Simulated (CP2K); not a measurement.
**Sn2Ir under changes of volume**

One of the cells (21.217 Å³/atom); the others are scaled copies at fixed shape and fractional positions:

```
CELL_PARAMETERS angstrom
4.48164 0.00000 0.00000
2.24082 3.88122 0.00000
2.24082 1.29374 3.65925
ATOMIC_POSITIONS crystal
Ir 0.00000 0.00000 0.00000
Sn 0.75000 0.75000 0.75000
Sn 0.25000 0.25000 0.25000
```

* Program: CP2K 2026.2
* Functional: LDA
* Potentials or basis: GTH_POTENTIALS Ir GTH-PADE-q17, Sn GTH-PADE-q4; TZVP-MOLOPT-PBE-GTH basis
* Density cutoff: 6123 eV
* k mesh: 7 × 7 × 7
* Occupations: fermi-dirac, width 0.0259 eV
* Spin: no spin polarisation

```tsv
volume (Å³/atom)	energy over the lowest point (meV/atom)	pressure (GPa)
19.944	13.06	6.0
20.368	2.03	2.4
20.792	0.00	-0.8
21.217	5.80	-3.4
21.641	17.77	-5.6
22.065	35.56	-7.7
22.490	?	?
```

Question: What does the run at 22.490 Å³/atom give?

Answer: Energy over the lowest point 58.52 meV/atom; pressure -9.4 GPa.

Worked out: A Birch-Murnaghan fit of order 3 (a polynomial in V^(-2/3)) to the other rows has its minimum at 20.68 Å³/atom with B0 = V·E''(V) = 147 GPa and B' = 6.8. It gives 57.90 meV/atom at 22.490 Å³/atom, against the run's 58.52, and -dE/dV = -9.2 GPa, against -9.4.

Energies are extrapolated to zero smearing.

Caveats: the basis of atomic orbitals isn't converged, which shifts pressures, moduli and gaps.

Timing: 7 timed runs behind this (LDA single point; inputs of 3 atoms) needed 49 to 60 s of wall time each (median 54 s), on one thread of Arm Neoverse V1. Launch command: `OMP_NUM_THREADS=1 cp2k.psmp -i sn2ir_eos.inp -o sn2ir_eos.out`. The hosts were shared, so the times are rough.
